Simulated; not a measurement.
**Al₃Cu₂: what a set of calculations says**

Plane-wave DFT with scalar-relativistic PAW potentials. The crystal relaxes under PBE to P-3m1 with a = 4.143 Å, c = 5.040 Å, 14.98 Å³/atom. No spin polarisation. Whether it is the stable form of this composition wasn't checked.

```
CELL_PARAMETERS angstrom
4.14265 0.00000 0.00000
-2.07133 3.58764 0.00000
0.00000 0.00000 5.04027
ATOMIC_POSITIONS crystal
Al 0.00000 0.00000 0.00000
Al 0.33333 0.66667 0.35119
Al 0.66667 0.33333 0.64881
Cu 0.33333 0.66667 0.84018
Cu 0.66667 0.33333 0.15982
```

Each line comes from a run of its own, at the level named and at that level's relaxed cell.

- Compression. PBE: B0 = 101 GPa, B' = 5.0.
- Elasticity. PBE: B = 100, G = 41, E = 109 GPa, ν = 0.32 (Hill); the softest strain has 20 GPa, and in a metal so soft a constant, and with it G and E, hangs on mesh and smearing.
- Under pressure. PBEsol: at 90 GPa the volume is 69.8 % of its rest value, relaxed within the start's symmetry (group found there: P-3m1).

All values are for 0 K without zero-point motion.

Timing: 17 of the runs behind this (inputs of 5 atoms) took 23 s to 23 min of wall time each (median 38 s), on 1 to 2 threads of various AMD EPYC, Arm Neoverse and Intel Xeon processors. The hosts were shared, so the times are rough. The program was a development build.
